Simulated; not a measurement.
**How much do the gradients of Be12Pd depend on the method?**

Cell: a computed structure from the Materials Project (it need not be an observed phase), taken as it stands.

Space group I4/mmm (No. 139); a = 7.2732, c = 4.1822 Å.

```
site  Wyckoff  site symmetry       x       y       z
 Be1       8f          ..2/m  0.2500  0.2500  0.7500
 Be5       8i           m2m.  0.0000  0.6518  0.0000
 Be9       8j           m2m.  0.0000  0.2255  0.5000
  Pd       2a          4/mmm  0.0000  0.0000  0.0000
```

One atom of each set is listed; the run and its k-mesh use a cell of 13 atoms with edges of 5.55, 5.55, 5.55 Å.

First run. Level of theory: DFT, PBE, plane waves and PAW, scalar-relativistic, 420 eV cutoff, Γ-centred 8×8×8 k-points, Fermi–Dirac smearing 0.05 eV.

| site | V_zz (10²¹ V/m²) | η |
| --- | --- | --- |
| Be1 | 0.42 | 0.09 |
| Be5 | -0.15 | 0.14 |
| Be9 | -0.30 | 0.96 |
| Pd | 1.65 | 0.00 |

Second run. The same atoms and settings, except that the functional is r2SCAN, the cutoff is 500 eV and the mesh is 9×9×9.

**Question.** What does the second run give?

**Answer.** 

| site | V_zz | η | change of V_zz |
| --- | --- | --- | --- |
| Be1 | 0.40 | 0.08 | -0.02 |
| Be5 | -0.14 | 0.38 | +0.01 |
| Be9 | -0.28 | 0.98 | +0.02 |
| Pd | 1.45 | 0.00 | -0.20 |

The largest change of V_zz is on Pd, from 1.65 to 1.45. Where |V_zz| stays above 0.1, η moves most on Be5, from 0.14 to 0.38.

Without spin–orbit coupling (the program notes it for Pd) the gradients can shift by some per cent, and by up to a factor of two, as the program warns. With these PAW files V_zz is typically within 2 to 3 % of all-electron values, but misses above 10 % occur on Pd.

Timing: of two timed runs behind this (inputs of 13 atoms), the shorter took 18 s of wall time and the longer 50 s, on one thread of Arm Neoverse V1. Launch command: `dft run input.yaml --threads 1 --pin off --max-ram 2560MiB --backend cpu --events-out ev --progress --plain --runs-dir out`. The hosts were shared with other jobs. The program was a development build.
